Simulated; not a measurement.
**YbI2: the effect of functional**

The system is YbI2.

```
Yb I
1.0
     4.46552    0.00000    0.00000
    -2.23276    3.86726    0.00000
     0.00000    0.00000    7.64537
Yb I
1 2
Direct
  0.00000 0.00000 0.00000
  0.66667 0.33333 0.23088
  0.33333 0.66667 0.76912
```

The cell comes from a database or a generator and needn't be the stable form of this composition.

The cell isn't the ideal one: volume scaled by 0.98.

Alike in all runs:

```yaml
Program: an electronic-structure code
Task: single point
Potentials_or_basis: built-in PAW
k_mesh: 7 × 7 × 4
Occupations: fermi-dirac, width 0.05 eV
Spin: collinear spin, ferromagnetic start
Starting_moments: "[1.0, 0.0, 0.0] μB"
```

**Question.** One run gave: gap on the mesh 0.89 eV; pressure -2.1 GPa; largest force 0.25 eV/Å. Which functional did it use?
A. LDA
B. PBEsol
C. r2SCAN

**Answer.** A.

```csv
functional,cutoff,gap on the mesh (eV),pressure (GPa),largest force (eV/Å)
r2SCAN,500 eV (not typed: the program's choice for these potentials),1.08,0.1,0.08
LDA,420 eV (not typed: the program's choice for these potentials),0.89,-2.1,0.25
PBEsol,420 eV (not typed: the program's choice for these potentials),0.88,-0.9,0.10
```

Caveats: odd divisions of the mesh miss points on the zone boundary, where band edges often lie, so the gap on the mesh can be too wide; spin-orbit coupling is left out, which moves the levels of the heavy elements; without U or exact exchange the f levels are misplaced, which can shift volumes; the PAW data sets come from PBE, with cores solved anew for the run's functional, which leaves a small shift of forces and pressure; the starting moments weren't kept; the magnetic or orbital state may not be the lowest (some runs); this functional lacks dispersion, which binds the layers, so the pressure and a relaxed spacing across them are unreliable (some runs).

A k mesh can miss the band edges.

Runs at the PBE level aren't shown here.

Wall time of the runs with 3 atoms in the input: LDA single point, 17 s; PBEsol single point, 19 s; r2SCAN single point, 34 s. They ran on 2 threads of Intel Xeon at 2.7 GHz. Launch command: `dft run input.yaml --threads 2 --pin off --max-ram 5632MiB --backend cpu --events-out ev --progress --plain --runs-dir out`. The times give a sense of scale, and aren't a controlled comparison. The hosts were shared with other jobs. The program was a development build.
